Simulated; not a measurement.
Wanted: the native input for a run.

| Property | Result |
| --- | --- |
| Task | single point |
| Functional | PBEsol |
| Potentials or basis | built-in PAW |
| Cutoff | 420 eV (not typed: the program's choice for these potentials) |
| k mesh | 8 × 8 × 6 |
| Occupations | gaussian, width 0.1 eV |
| Spin | no spin polarisation |

Crystal: NaBi.

```
CELL_PARAMETERS angstrom
3.40520 0.00000 0.00000
0.00000 3.40520 0.00000
0.00000 0.00000 4.86714
ATOMIC_POSITIONS crystal
Bi 0.00000 0.00000 0.00000
Na 0.50000 0.50000 0.50000
```

The cell is a database's computed one.

One way to write it, as run:

input.yaml

```yaml
crystal:
  lattice:
    - [3.40520362, 0.0, 0.0]
    - [0.0, 3.40520362, 0.0]
    - [0.0, 0.0, 4.86713862]
  atoms:
    - { symbol: Bi, position: [0.0, 0.0, 0.0] }
    - { symbol: Na, position: [0.5, 0.5, 0.5] }
hamiltonian:
  xc: pbesol
  pseudopotentials: { kind: paw }
kpoints:
  mp_grid: { grid: [8, 8, 6] }
scf:
  occupations: { method: gaussian, width: 0.1 }
output:
  forces: true
  stress: true
  eigenvalues: true
  write_density: true
  write_potential: true
  elf: true
  volumetric_format: npy
```

Potentials or basis: built-in PAW.

Command:

```sh
$ dft run input.yaml --threads 2 --pin off --max-ram 5632MiB --backend cpu --events-out ev --progress --plain --runs-dir out
```

It gave:

The pressure is -0.6 GPa. The band gap on the k mesh is none (metal or under the smearing width).

Caveat: spin-orbit coupling is left out, which moves the levels of the heavy elements; the PAW data sets come from PBE, with cores solved anew for the run's functional, which leaves a small shift of forces and pressure.

It took 4.2 s on 2 threads of Intel(R) Xeon(R) Processor @ 2.50GHz (Skylake/Cascade Lake), with other jobs on the host, peak memory 0.38 GiB.
